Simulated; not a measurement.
# NiO2 (P-3m1): single point with PBE

Aim: the single point of NiO2 with PBE.

Program: an electronic-structure code. These are calculated values, not measurements. Logs are shortened: lines on timing, memory, paths and dates and some standing lists are left out, and cuts for length are marked.

### Step 1. Starting point

It takes space group P-3m1 (No. 164, trigonal). The conventional cell has a = 2.799 Å, b = 2.799 Å, c = 4.618 Å, α = 90.00°, β = 90.00°, γ = 120.00°. Around Ni (site symmetry -3m) lie 6 O at 1.88 Å. O (site symmetry 3m) is surrounded by 3 Ni at 1.88 Å.

The cell comes from a database or a generator and needn't be the stable form of this composition.

### Step 2. Single point, PBE, collinear spin, ferromagnetic start

The input, input.yaml:

```yaml
crystal:
  lattice:
    - [2.798781865, 0.0, 0.0]
    - [-1.3993909325, 2.4238161948, 0.0]
    - [0.0, 0.0, 4.618273]
  atoms:
    - { symbol: Ni, position: [0.0, 0.0, 0.5], spin: 1.0 }
    - { symbol: O, position: [0.3333333333, 0.6666666667, 0.293961] }
    - { symbol: O, position: [0.6666666667, 0.3333333333, 0.706039] }
hamiltonian:
  xc: pbe
  pseudopotentials: { kind: paw }
magnetization:
  spin_polarized: true
kpoints:
  mp_grid: { grid: [11, 11, 6] }
scf:
  occupations: { method: gaussian, width: 0.011 }
output:
  forces: true
  stress: true
  eigenvalues: true
```

Potentials or basis: built-in PAW.

Started as:

```console
$ dft run input.yaml --threads 2 --pin off --max-ram 5632MiB --backend cpu --events-out ev --progress --plain --runs-dir out
```

What it wrote:

```text
Warning: RAYON_NUM_THREADS=2 ignored (pool sized by the plan → 2); use --threads N
Engine: dft, x86_64-unknown-linux-gnu
Pseudopotentials: kind: paw
Pseudopotential: Ni, paw, valence charge 18, recommended cutoff 420 eV (normal), Ni.paw
Pseudopotential: O, paw, valence charge 6, recommended cutoff 420 eV (normal), O.paw
Functional definition: PBE
  parameter kappa = 0.804
  parameter beta = 0.06672455060314922
  exchange = pbe_x(kappa = kappa, mu = beta*pi^2/3)
  correlation = pbe_c(beta = beta)
Crystal: 3 atoms, lattice volume = 31.329 Å³
Basis set: ecut = 420 eV, 603 PW (Γ), exchange–correlation on 40×40×64 points (8 copies of the dense FFT grid, shifted against one another)
Bands: 20, of which v1, the nominal top of the filled ones, is band 15 counted from 1 (14 counted from 0)
Symmetry: 12 space group operations
Space group: P-3m1 (ITA 164), of the structure as read, at distance tolerance 3.2e-5 Å
Magnetic group: BNS 164.85 (UNI 1315), of the structure as read, at distance tolerance 3.2e-5 Å
k-points: 84 of 726
Non-local potential: Ni, projectors of the file, l = 0: 3, l = 1: 2, l = 2: 3, l = 3: 1
Non-local potential: O, projectors of the file, l = 0: 2, l = 1: 2, l = 2: 1
PAW form: soft (Blöchl's): semilocal exchange-correlation on the pseudo side does not see the compensation charge
PAW one-centre angular grid: Ni, 590 points (default); XC on 64 Gauss nodes
PAW one-centre angular grid: O, 110 points (default); XC on 64 Gauss nodes
Initial density: superposition of atomic densities (chi_scale 0.1, normalization cell, long waves kept (reshape's long-wave potential 0.19 eV rms))
Starting moments: Σ|m| = 1 μB on 1 of 3 sites
Initial wavefunctions: pseudopotential atomic-orbital guess
Functional: x = pbe(κ = 0.804, μ = 0.2195149727645171), c = pbe(β = 0.06672455060314922)
SCF iter   1: F=—  HF=-6970.940087 eV  |F-HF|=—  |Δ(HF+E_count)|=         —  Δρ=1.64e-1 (↑5.03e-2 ↓1.64e-1)  dr2=8.53e0  dr2_m=1.80e0  M=0.000 μB ∫|m|=0.114 μB  β_m=0.30  ethr=3.10e-3  ⟨swp⟩=5.6  Hψ=14653  notcnv=0
Mixer restart at iter 1: flushing history
preconditioner: auto → none  [insulator: Δε(μ)=0.804 eV  Ē_g=14.261 eV  σ=0.011 eV  W_gap=1.00  n_scr=8 (ndim 8)  ℏωp=31.1 eV  f_vac=0.147  D(μ)=0.00/eV (n_scr^D=0)  ε∞_Penn≈5.8]
SCF iter   2: F=—  HF=-6972.771142 eV  |F-HF|=—  |Δ(HF+E_count)|=    1.83e0  Δρ=1.27e-1 (↑1.27e-1 ↓5.20e-2)  dr2=3.85e0  dr2_m=9.43e-1  M=0.000 μB ∫|m|=0.080 μB  β_m=0.27  ethr=3.10e-3  ⟨swp⟩=3.9  Hψ=8896  notcnv=0  defer=168
SCF iter   3: F=—  HF=-6971.420973 eV  |F-HF|=—  |Δ(HF+E_count)|=    1.35e0  Δρ=6.39e-2 (↑4.52e-2 ↓6.39e-2)  dr2=4.00e-1  dr2_m=6.40e-1  M=0.000 μB ∫|m|=0.081 μB  β_m=0.36  ethr=3.10e-3  ⟨swp⟩=3.1  Hψ=7213  notcnv=0  defer=168
SCF iter   4: F=—  HF=-6971.675848 eV  |F-HF|=—  |Δ(HF+E_count)|=   2.55e-1  Δρ=2.31e-2 (↑1.38e-2 ↓2.31e-2)  dr2=5.64e-2  dr2_m=8.09e-2  M=0.000 μB ∫|m|=0.042 μB  β_m=0.43  ethr=1.33e-3  ⟨swp⟩=2.0  Hψ=5196  notcnv=0  defer=168
SCF iter   5: F=—  HF=-6971.738404 eV  |F-HF|=—  |Δ(HF+E_count)|=   6.26e-2  Δρ=2.88e-3 (↑2.81e-3 ↓2.88e-3)  dr2=2.90e-4  dr2_m=2.14e-3  M=0.000 μB ∫|m|=0.017 μB  β_m=0.70  ethr=1.88e-4  ⟨swp⟩=2.7  Hψ=5819  notcnv=0  defer=168
SCF iter   6: F=—  HF=-6971.742022 eV  |F-HF|=—  |Δ(HF+E_count)|=   3.62e-3  Δρ=1.68e-3 (↑1.10e-3 ↓1.68e-3)  dr2=1.46e-3  dr2_m=3.48e-5  M=0.000 μB ∫|m|=0.005 μB  β_m=0.65  ethr=9.66e-7  ⟨swp⟩=2.1  Hψ=6978  notcnv=0  defer=168
SCF iter   7: F=—  HF=-6971.741819 eV  |F-HF|=—  |Δ(HF+E_count)|=   2.03e-4  Δρ=5.44e-4 (↑3.07e-4 ↓5.44e-4)  dr2=1.59e-4  dr2_m=6.18e-6  M=0.000 μB ∫|m|=0.002 μB  β_m=0.83  ethr=9.66e-7  ⟨swp⟩=2.0  Hψ=6319  notcnv=0  defer=168
SCF iter   8: F=—  HF=-6971.741805 eV  |F-HF|=—  |Δ(HF+E_count)|=   1.46e-5  Δρ=1.77e-4 (↑1.17e-4 ↓1.77e-4)  dr2=1.14e-5  dr2_m=1.10e-6  M=0.000 μB ∫|m|=0.001 μB  β_m=0.77  ethr=5.32e-7  ⟨swp⟩=1.3  Hψ=3855  notcnv=0  defer=168
SCF iter   9: F=—  HF=-6971.741823 eV  |F-HF|=—  |Δ(HF+E_count)|=   1.82e-5  Δρ=6.79e-5 (↑6.79e-5 ↓3.54e-5)  dr2=2.66e-6  dr2_m=1.20e-7  M=0.000 μB ∫|m|=0.000 μB  β_m=0.89  ethr=3.79e-8  ⟨swp⟩=2.0  Hψ=5232  notcnv=0  defer=168
SCF iter  10: F=—  HF=-6971.741824 eV  |F-HF|=—  |Δ(HF+E_count)|=   5.73e-7  Δρ=3.49e-5 (↑3.49e-5 ↓1.94e-5)  dr2=6.67e-7  dr2_m=1.93e-8  M=0.000 μB ∫|m|=0.000 μB  β_m=0.81  ethr=8.87e-9  ⟨swp⟩=1.8  Hψ=3691  notcnv=0  defer=168
SCF iter  11: F=—  HF=-6971.741824 eV  |F-HF|=—  |Δ(HF+E_count)|=   3.58e-8  Δρ=2.43e-5 (↑1.97e-5 ↓2.43e-5)  dr2=4.45e-7  dr2_m=1.61e-9  M=0.000 μB ∫|m|=0.000 μB  β_m=0.60  ethr=2.22e-9  ⟨swp⟩=2.0  Hψ=4912  notcnv=0  defer=168
SCF iter  12: F=—  HF=-6971.741823 eV  |F-HF|=—  |Δ(HF+E_count)|=   4.67e-8  Δρ=1.17e-5 (↑9.45e-6 ↓1.17e-5)  dr2=1.03e-7  dr2_m=4.07e-10  M=0.000 μB ∫|m|=0.000 μB  β_m=0.80  ethr=1.48e-9  ⟨swp⟩=1.0  Hψ=3360  notcnv=0  defer=168
SCF iter  13: F=—  HF=-6971.741823 eV  |F-HF|=—  |Δ(HF+E_count)|=   1.26e-8  Δρ=2.98e-6 (↑2.33e-6 ↓2.98e-6)  dr2=6.59e-9  dr2_m=3.24e-11  M=0.000 μB ∫|m|=0.000 μB  β_m=0.75  ethr=3.42e-10  ⟨swp⟩=1.2  Hψ=3440  notcnv=0  defer=168
SCF iter  14: F=-6971.741823 eV  HF=-6971.741823 eV  |F-HF|=4.46e-11  |Δ(HF+E_count)|=  4.63e-10  Δρ=2.73e-7 (↑2.41e-7 ↓2.73e-7)  dr2=5.59e-11  dr2_m=5.65e-13  M=0.000 μB ∫|m|=0.000 μB  ethr=2.20e-11  ⟨swp⟩=8.0  Hψ=12879  notcnv=0
SCF 1 converged in 14 iterations: F = -6971.741823 eV  dr2 = 5.59e-11
WARN: the starting moments were not kept: the SCF closed with an absolute magnetisation of 8.0e-7 μB, where they sum to 1 μB in size (1 site). That is at most 0.1 of that sum. Measured as dr2_m measures the in/out step, that magnetisation stands 3.8e-13 eV from none, at or under the dr2_threshold of 1.0e-7 eV: it is no larger than a step whose dr2_m would equal this threshold. The system may hold no moment; this SCF shows only that its start led to no more than that. To try another start: raise the starting moments (crystal.atoms[].spin, magnetization.per_species, magnetization.initial_magnetization, or on a non-collinear deck that types none of these the spinor_matrix: blocks that start its atoms; where the total moment is fixed, keep their sum and leave initial_magnetization as it is; typed ones take the place of any that the run laid by itself, positive ones on a crystal's lanthanoids without a Hubbard term where scf.initial_density.shell_occupations: [] is typed) or, if the notice of its spin-set hold's release reads "site moments contracting" or "site moments show no strong build", lengthen the hold (scf.mixing.spin_hold: { on: { confirm: 4 } }). Each may lead to a state that holds a moment. A second SCF, from the converged charge density, with the starting moments and any scf.initial_density.shell_occupations laid on it anew, would have followed, and was not run: the deck does not ask for one (magnetization.retry_lost_moments is false, the default). To let it run, set magnetization.retry_lost_moments: true and run the deck again, where that key's refused combinations let it; where memory then withholds it, that run's warning says so.
SCF converged after 14 iterations
Magnetization: 0.0000 μB (15.0000 up, 15.0000 down)
Absolute magnetization: 0.0000 μB (∫|ρ↑−ρ↓|, with the PAW one-centre terms)
Spin contamination: 0.0000 ħ² per cell (⟨S²⟩ above its minimum at these occupations)
Per-site moments (μB) at R_I (Å): [(2.6926533639798176e-7, 0.7735333730568066), (-1.909753678672935e-7, 0.7735333730568067), (-1.90975367750436e-7, 0.7735333730568066)]
Free energy (F): -6971.741823 eV
Harris-Foulkes:  -6971.741823 eV  (|F-HF|=4.46e-11)
Internal energy: -6971.741823 eV  (E = F + TS)
E sigma→0 (E₀):  -6971.741823 eV
Fermi energy:    7.759787 eV
--- Per-component energies (eV) ---
  E_band       = -503.212764
  E_kinetic    = 623.677403
  E_local      = -6058.336770  (includes V_loc(G=0)·N_el)
  E_nonlocal   = 722.068331
  E_hartree    = 2540.386127
  E_xc         = -231.082820
  E_vxc        = -295.957911  (∫ρ·V_xc dr)
  E_paw        = -1934.124267  (= ΣΔE_a)
  E_vpaw       = -575.440336  (= ΣTr[D̂ρ^β])
  E_aug_tail   = 0.004746  (compensation charges beyond the density's cutoff)
  E_ewald      = -2634.334574
  E_smearing   = -0.000000  (= −TS)
  E_closure    = -0.000000  (closes the sum)
  Σ components = -6971.741823   (vs F -6971.741823, Δ=0.00e0)
--- Forces (eV/Å), atoms counted from 1 ---
  atom   1  Ni    -0.00000000     0.00000000     0.00000000
  atom   2  O      0.00000000     0.00000000     0.04171370
  atom   3  O      0.00000000    -0.00000000    -0.04171370
  max |Σ_I F_I| component: 1.39e-17 eV/Å
--- Stress (GPa, compression-positive) ---
        3.614521      -0.000000       0.000000
        0.000000       3.614521       0.000000
        0.000000       0.000000       1.337273
  P = ⅓ Tr σ = 2.8554 GPa (28.554 kbar)
--- Band table (eV; the first three rows and the last of 168) ---
  k-point 0 ↑: bands = ["-96.9175", "-57.3437", "-57.3437", "-57.0853", "-12.3007", "-9.8834", "1.5015", "1.8560", "1.8560", "5.1721", "5.1721", "6.2394", "6.2394", "6.5677", "6.8626", "9.5142", "9.5142", "14.9936", "18.4347", "22.2302"]
  k-point 1 ↑: bands = ["-96.9175", "-57.3437", "-57.3437", "-57.0853", "-12.2743", "-9.9305", "1.6503", "1.8580", "1.8580", "5.1714", "5.1714", "6.1732", "6.2295", "6.2295", "7.0292", "9.5240", "9.5240", "15.3255", "18.3457", "22.0382"]
  k-point 2 ↑: bands = ["-96.9175", "-57.3437", "-57.3437", "-57.0853", "-12.2187", "-10.0270", "1.8627", "1.8627", "1.9922", "5.1700", "5.1700", "5.5798", "6.2113", "6.2113", "7.1393", "9.5445", "9.5445", "16.1636", "17.9677", "21.6859"]
  k-point 83 ↓: bands = ["-96.9124", "-57.3834", "-57.3736", "-57.0772", "-10.2804", "-10.2282", "1.4940", "1.7101", "2.5684", "3.7642", "3.8952", "4.5279", "5.5205", "6.3409", "6.5228", "8.9346", "8.9469", "20.8111", "21.8469", "22.7694"]
```

Run time: 9.7 s. Hardware: 2 threads of Intel Xeon at 2.50GHz (Skylake/Cascade Lake), shared host; peak memory 0.4 GiB.

Results:

| Quantity | Value |
| --- | --- |
| Free energy | -6971.7418 eV |
| Pressure | 2.9 GPa |
| Largest force | 0.042 eV/Å |
| Band gap on the k mesh | 0.96 eV, indirect (least direct gap 1.22 eV) |
| Net moment | 0.00 μB per cell |
| Absolute moment | 0.00 μB per cell |

Forces in eV/Å, atoms in the order of the input:
```
Ni   0.000  0.000  0.000
O    0.000  0.000  0.042
O    0.000  0.000 -0.042
```

Stress tensor (GPa, compression positive):
```
3.61 0.00 0.00
0.00 3.61 0.00
0.00 0.00 1.34
```

Caveat: odd divisions of the mesh miss points on the zone boundary, where band edges often lie, so the gap on the mesh can be too wide; the pressure holds a Pulay correction of +0.9 GPa for the finite cutoff; the starting moments weren't kept.
